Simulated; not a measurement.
# SO3: field gradients at two levels of theory

Cell: a Materials Project structure (computed, not necessarily an observed phase), atoms as given.

Space group P2_1/c (No. 14); a = 6.1389, b = 4.0611, c = 9.0853 Å, β = 109.66°.

| site | Wyckoff | site symmetry | x | y | z |
| --- | --- | --- | --- | --- | --- |
| S | 4e | 1 | 0.8221 | 0.5251 | 0.2060 |
| O5 | 4e | 1 | 0.2809 | 0.3083 | 0.9356 |
| O6 | 4e | 1 | 0.7063 | 0.1410 | 0.7930 |
| O9 | 4e | 1 | 0.9961 | 0.7255 | 0.8315 |

One atom of each set is listed.

First run. All values are calculated (DFT, PBE, plane waves and PAW, scalar-relativistic, 420 eV cutoff, Γ-centred 4×6×3 k-points, Fermi–Dirac smearing 0.02 eV), not measured.

```json
{"site": "S", "V_zz (10²¹ V/m²)": "-10.39", "η": "0.41"}
{"site": "O5", "V_zz (10²¹ V/m²)": "10.71", "η": "0.12"}
{"site": "O6", "V_zz (10²¹ V/m²)": "10.70", "η": "0.11"}
{"site": "O9", "V_zz (10²¹ V/m²)": "17.02", "η": "0.62"}
```

Second run. The same atoms and settings, except that the functional is r2SCAN and the cutoff is 500 eV.

Task: What does the second run give?

Result: 

| site | V_zz | η | change of V_zz |
| --- | --- | --- | --- |
| S | -11.19 | 0.42 | -0.80 |
| O5 | 11.14 | 0.12 | +0.43 |
| O6 | 11.12 | 0.10 | +0.42 |
| O9 | 17.59 | 0.63 | +0.57 |

The largest change of V_zz is on S, from -10.39 to -11.19. In per cent, |V_zz| changes by +8 on S, +3 to +4 on O (all sites that start above 0.5).

For the first run: At this cell the PBE pressure is 8 GPa, so with PBE the cell would grow if it were relaxed. The entry's cell may itself be off. The largest force is 1.4 eV/Å, so the atoms aren't at the calculated equilibrium and relaxing them would move these values.
For the second run: The largest force is 0.5 eV/Å, so the atoms aren't at the calculated equilibrium and relaxing them would move these values.

Run times: of two timed runs behind this (inputs of 16 atoms), the shorter needed 27 s of wall time and the longer 57 s, on one thread of Arm Neoverse V2. Launch command: `dft run input.yaml --threads 1 --pin off --max-ram 2560MiB --backend cpu --events-out ev --progress --plain --runs-dir out`. The hosts were shared with other jobs. The program was a development build.
